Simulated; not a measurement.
Runs of the program on Si. The structure is tetragonal, space group I4_1/amd (No. 141). Conventional cell: a = 4.743 Å, b = 4.743 Å, c = 2.659 Å, α = 90.00°, β = 90.00°, γ = 90.00°. Si (site symmetry -4m2) has 6 Si at 2.46 to 2.66 Å as nearest neighbours. This isn't the form of Si at room conditions, which is diamond.

| task | level | cell | cutoff (eV) | points for each segment of the path | gap on the mesh (eV) | pressure (GPa) | relaxed volume (Å³/atom) |
| --- | --- | --- | --- | --- | --- | --- | --- |
| band structure | r2SCAN | as given | 500 | 14 | none | (b) | - |
| relaxation of cell and atoms | RPBE | relaxed | 420 | - | none | 0.0 | 15.53 |
| relaxation of cell and atoms | revPBE | relaxed | 420 | - | none | 0.0 | (a) |
| band structure | revPBE | as given | 420 | 14 | none | 4.4 | - |
| relaxation of cell and atoms | BLYP | relaxed | 420 | - | none | 0.0 | 16.71 |

Alike in all rows: potentials or basis built-in PAW; no spin polarisation; k mesh 11 × 11 × 11; smearing fermi-dirac 0.05 eV.

Question: Fill in the values left out.

Answer: (a) 15.48; (b) 2.4.

Caveats: the PAW data sets come from PBE, with cores solved anew for the run's functional, which leaves a small shift of forces and pressure; the plane-wave basis is chosen anew once the cell has moved, so the energies of steps on either side of that aren't comparable (some runs).

A gap of «none» marks a metal or a gap under the smearing width.

Runs at the PBE level aren't shown here.

Wall times with 2 atoms in the input: revPBE band structure, 0.62 s; r2SCAN band structure, 1.5 s; revPBE cell relaxation, 3.6 s; RPBE cell relaxation, 3.7 s; BLYP cell relaxation, 4.1 s. They ran on 2 threads of AMD EPYC 9R45 (Zen 5). Launch command: `dft run input.yaml --threads 2 --pin off --max-ram 5632MiB --backend cpu --events-out ev --progress --plain --runs-dir out`. This isn't a like-for-like benchmark. The hosts were shared, and the program was a development build.
